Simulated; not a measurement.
**Electric field gradients in ZrSe$_{3}$**

Level of theory: DFT LDA, scalar-relativistic, plane waves, PAW. Settings: 420 eV plane-wave cutoff, Γ-centred 8×10×4 mesh, Fermi-Dirac smearing of 0.15 eV. No spin polarisation.

Relaxed structure:
```
Zr Se
1.0
     5.23469    0.00000    0.02745
     0.00000    3.66122    0.00000
    -1.14246    0.00000    9.18571
Zr Se
2 6
Direct
  0.28475 0.25000 0.66473
  0.71525 0.75000 0.33527
  0.76222 0.25000 0.55566
  0.23778 0.75000 0.44434
  0.44288 0.25000 0.16833
  0.55712 0.75000 0.83167
  0.91003 0.25000 0.16253
  0.08997 0.75000 0.83747
```

In a metal these results depend on the k mesh and the smearing. The crystal is built of layers and no dispersion correction was added, so the binding between them is poorly described, and with it their spacing and whatever depends on it. A semilocal functional can close a gap that the real compound has. Spin–orbit coupling is left out, which matters for gradients at heavy nuclei.

Question: Give V_zz (10²¹ V/m²) and the asymmetry η at each distinct site.

Answer:
| atom | V_zz | η |
| --- | --- | --- |
| Zr (atom 1) | -0.836 | 0.22 |
| Se (atom 3) | -2.07 | 0.33 |
| Se (atom 5) | 43.25 | 0.03 |
| Se (atom 7) | 43.65 | 0.02 |

Cost: 1 run of about 0.76 core-minutes, on Intel Xeon Platinum 8259CL (Skylake/Cascade Lake) (shared hosts).